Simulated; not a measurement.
Crystal: NiS.

```
Ni S
1.0
     3.42500    0.00000    0.00000
    -1.71250    2.96614    0.00000
     0.00000    0.00000    5.34000
Ni S
2 2
Direct
  0.00000 0.00000 0.50000
  0.00000 0.00000 0.00000
  0.66667 0.33333 0.75000
  0.33333 0.66667 0.25000
```

```yaml
Program: an electronic-structure code
Task: relaxation of cell and atoms
Functional: BLYP
Dispersion: D3(BJ)
Potentials_or_basis: built-in PAW
Cutoff: "420 eV (not typed: the program's choice for these potentials)"
k_mesh: 9 × 9 × 5
Occupations: fermi-dirac, width 0.05 eV
Spin: collinear spin, ferromagnetic start
Starting_moments: "[1.0, 1.0, 0.0, 0.0] μB"
```

At the start: volume 13.56 Å³/atom.

Task: Where does the relaxation end?

Result: It ends after 4 steps and the volume is 13.34 Å³/atom (-1.6 %); space group P6_3/mmc (No. 194, to 0.05 Å); moment 0.00 μB per cell.

The path:
```
step  energy change (eV)  largest force (eV/Å)  volume (Å³)
   1              0.0000                0.0000        54.25
   2             -0.0066                0.0000        53.81
   3             -0.0087                0.0000        53.37
   4             -0.0085                0.0000        53.37
```

Final structure:
```xyz
4
Lattice="3.4249 0.0000 0.0000 -1.7124 2.9660 0.0000 0.0000 0.0000 5.2539" Properties=species:S:1:pos:R:3 pbc="T T T"
Ni    0.0000    0.0000    2.6270
Ni    0.0000    0.0000    0.0000
S     1.7124    0.9887    3.9404
S     0.0000    1.9773    1.3135
```

Caveat: the plane-wave basis is chosen anew once the cell has moved, so the energies of steps on either side of that aren't comparable; the PAW data sets come from PBE, with cores solved anew for the run's functional, which leaves a small shift of forces and pressure; the starting moments weren't kept.

Timing: the BLYP+D3(BJ) cell relaxation behind this (4 atoms in its input) took 38 s (wall time) on 2 threads of Intel Xeon at 2.5 GHz (Skylake/Cascade Lake), with a peak memory of 0.44 GiB. The command was `dft run input.yaml --threads 2 --pin off --max-ram 5632MiB --backend cpu --events-out ev --progress --plain --runs-dir out`. The host was shared, and the program was a development build.
